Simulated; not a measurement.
Crystal: LuSb.

```
CELL_PARAMETERS angstrom
0.00000 3.03933 3.03933
3.03933 0.00000 3.03933
3.03933 3.03933 0.00000
ATOMIC_POSITIONS crystal
Lu 0.00000 0.00000 0.00000
Sb 0.50000 0.50000 0.50000
```

The cell is a database's computed one.

Base run:

```yaml
Program: an electronic-structure code
Functional: PBEsol
Potentials_or_basis: all-electron LAPW, non-relativistic
Cutoff: 218 eV
Density_cutoff: 873 eV
Basis_error_allowed: 0.001 eV/atom
k_mesh: 8 × 8 × 8
Occupations: fermi-dirac, width 0.05 eV
Spin: no spin polarisation
```

Its results: pressure 0.4 GPa.

Task: The run is repeated on the same cell with these changes: potentials or basis from all-electron LAPW, non-relativistic to all-electron LAPW, scalar-relativistic; occupations from fermi-dirac, width 0.05 eV to gaussian, width 0.1 eV. What comes out?

Result: Pressure -2.5 GPa.

Caveats: relativity is left out, which matters for the heavier elements (some runs).

Not every run made on this cell is shown here.

Wall time of the runs with 2 atoms in the input: PBEsol single point, 8.7 s on one thread of Arm Neoverse V2; PBEsol band structure, 14 s on one thread of AMD EPYC 7R43 (Zen 3). The times give a sense of scale, and aren't a controlled comparison. The hosts were shared with other jobs. The program was a development build.
